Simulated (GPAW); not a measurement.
A calculation with GPAW 26.7.0 of CaPd (native input, structure from a P1 CIF):

The input run.py:

```python
from ase.io import read
from gpaw import PW
from gpaw.dft import DFT

atoms = read('CaPd.cif')

dft = DFT(atoms,
          mode=PW(600),
          xc='PBE',
          kpts={'size': (8, 8, 8), 'gamma': True},
          occupations={'name': 'fermi-dirac', 'width': 0.05},
          nbands=24,
          convergence={'density': 1e-05, 'energy': 1e-05},
          maxiter=150,
          txt='gpaw.txt')
print(f'Energy: {dft.calculate_energy():.6f} eV')
print('Forces (eV/A):')
print(dft.calculate_forces().round(4))
print('Stress (eV/A^3):', dft.calculate_stress().round(6))
dft.write_gpw_file('gs.gpw')
```

Contents of CaPd.cif:

```cif
data_CaPd
_cell_length_a 3.50568548
_cell_length_b 3.50568548
_cell_length_c 3.50568548
_cell_angle_alpha 90.00000000
_cell_angle_beta 90.00000000
_cell_angle_gamma 90.00000000
_space_group_name_H-M_alt 'P1'
_space_group_name_Hall 'P 1'
_space_group_IT_number 1
loop_
_space_group_symop_operation_xyz
'x,y,z'
loop_
_atom_site_label
_atom_site_type_symbol
_atom_site_symmetry_multiplicity
_atom_site_Wyckoff_symbol
_atom_site_fract_x
_atom_site_fract_y
_atom_site_fract_z
_atom_site_occupancy
Pd1 Pd 1 a 0.5000000000 0.5000000000 0.5000000000 1
Ca1 Ca 1 a 0.0000000000 0.0000000000 0.0000000000 1
```

Potentials or basis: GPAW PAW data sets (gpaw-data 1.2.1), pw.

Launch:

```sh
$ OMP_NUM_THREADS=1 python run.py
```

The cell comes from a database or a generator and needn't be the stable form of this composition.

Write the same calculation in another form: ASE script, structure typed inline.

As run:

File run.py:

```python
from ase import Atoms
from ase.dft.bandgap import bandgap
from ase.io import write
from ase.units import Bohr, GPa
from gpaw import GPAW, PW
from gpaw.elf import elf_from_dft_calculation

atoms = Atoms(['Pd', 'Ca'],
              cell=[[3.50568548, 0.0, 0.0],
                    [0.0, 3.50568548, 0.0],
                    [0.0, 0.0, 3.50568548]],
              scaled_positions=[[0.5, 0.5, 0.5],
                                [0.0, 0.0, 0.0]],
              pbc=True)

calc = GPAW(mode=PW(600),
            xc='PBE',
            kpts={'size': (8, 8, 8), 'gamma': True},
            occupations={'name': 'fermi-dirac', 'width': 0.05},
            nbands=24,
            convergence={'density': 1e-05, 'energy': 1e-05},
            maxiter=150,
            txt='gpaw.txt')
atoms.calc = calc
energy = atoms.get_potential_energy()
forces = atoms.get_forces()
stress = atoms.get_stress()
calc.write('gs.gpw')
write('result.traj', atoms)
print(f'Energy: {energy:.6f} eV')
print('Forces (eV/A):')
print(forces.round(4))
print('Stress (GPa):', (stress / GPa).round(3))
print('Fermi level:', round(calc.get_fermi_level(), 4), 'eV')
print(f'Gap: {bandgap(calc)[0]:.4f} eV, direct: {bandgap(calc, direct=True)[0]:.4f} eV')

# fields on the real-space grid
write('density.cube', atoms, data=calc.get_pseudo_density() * Bohr**3)
write('potential.cube', atoms, data=calc.get_electrostatic_potential())
write('elf.cube', atoms, data=elf_from_dft_calculation(calc).data)
```

Potentials or basis: GPAW PAW data sets (gpaw-data 1.2.1), pw.

Run with:

```bash
$ OMP_NUM_THREADS=1 python run.py
```

Both were run:

|  | native input, structure from a P1 CIF | ASE script, structure typed inline |
| --- | --- | --- |
| Pressure | 2.2 GPa | 2.2 GPa |
| Band gap on the k mesh | none (metal or under the smearing width) | none (metal or under the smearing width) |

Keys that steer only the numerical path or the files written may differ.

Cost: two timed runs behind this (PBE single point; inputs of 2 atoms) took 15 s of wall time each, on one thread of Arm Neoverse V2. The hosts were shared with other jobs, which can slow a run.
